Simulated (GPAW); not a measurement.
The system is SnS2 (Berndtite-2T).

```
Sn S
1.0
     3.63900    0.00000    0.00000
    -1.81950    3.15147    0.00000
     0.00000    0.00000    5.86800
Sn S
1 2
Direct
  0.00000 0.00000 0.00000
  0.66667 0.33333 0.75000
  0.33333 0.66667 0.25000
```

- Program: GPAW 26.7.0
- Task: relaxation of cell and atoms
- Functional: BLYP
- Dispersion: D4
- Potentials or basis: PAW data sets generated in the run's folder for this functional
- Cutoff: 600 eV
- Basis: pw
- k mesh: 8 × 8 × 5
- Occupations: fermi-dirac, width 0.05 eV
- Spin: no spin polarisation

At the start: pressure 3.2 GPa; volume 22.43 Å³/atom.

Question: How do energy, volume and symmetry change on relaxing?

Answer: Over 14 steps the energy falls by 17.2 meV/atom and the volume is 22.36 Å³/atom (-0.3 %); space group P-3m1 (No. 164, to 0.05 Å).

Step by step:
```tsv
step	energy change (eV)	largest force (eV/Å)	pressure (GPa)	volume (Å³)
1	0.0000	0.4904	3.23	67.30
2	-0.0145	0.3516	2.35	67.73
3	-0.0345	0.0105	0.01	69.01
4	-0.0359	0.0363	-0.24	69.15
5	-0.0403	0.0632	-0.81	69.49
6	-0.0430	0.0242	-0.98	69.54
7	-0.0453	0.0566	-0.80	69.32
8	-0.0463	0.1126	-0.52	69.02
9	-0.0474	0.1524	-0.20	68.62
10	-0.0491	0.1730	0.18	67.97
11	-0.0498	0.1385	0.44	67.22
12	-0.0511	0.0588	0.34	66.89
13	-0.0515	0.0068	0.08	66.99
14	-0.0516	0.0005	0.01	67.07
```

Final structure:
```cif
data_structure
_symmetry_space_group_name_H-M 'P 1'
_symmetry_Int_Tables_number 1
_cell_length_a 3.7168
_cell_length_b 3.7168
_cell_length_c 5.6060
_cell_angle_alpha 89.996
_cell_angle_beta 90.004
_cell_angle_gamma 120.001
_cell_volume 67.07
loop_
_atom_site_label
_atom_site_type_symbol
_atom_site_fract_x
_atom_site_fract_y
_atom_site_fract_z
_atom_site_occupancy
Sn1 Sn 0.00000 0.00000 0.00000 1
S1 S 0.66666 0.33334 0.73666 1
S2 S 0.33334 0.66666 0.26334 1
```

Caveat: the real-space grid changes only in steps as the cell moves.

Time and hardware: the BLYP+D4 cell relaxation behind this (3 atoms in its input) took 15 min (wall time) on one thread of Arm Neoverse V2. The host was shared with other jobs, which can slow a run.
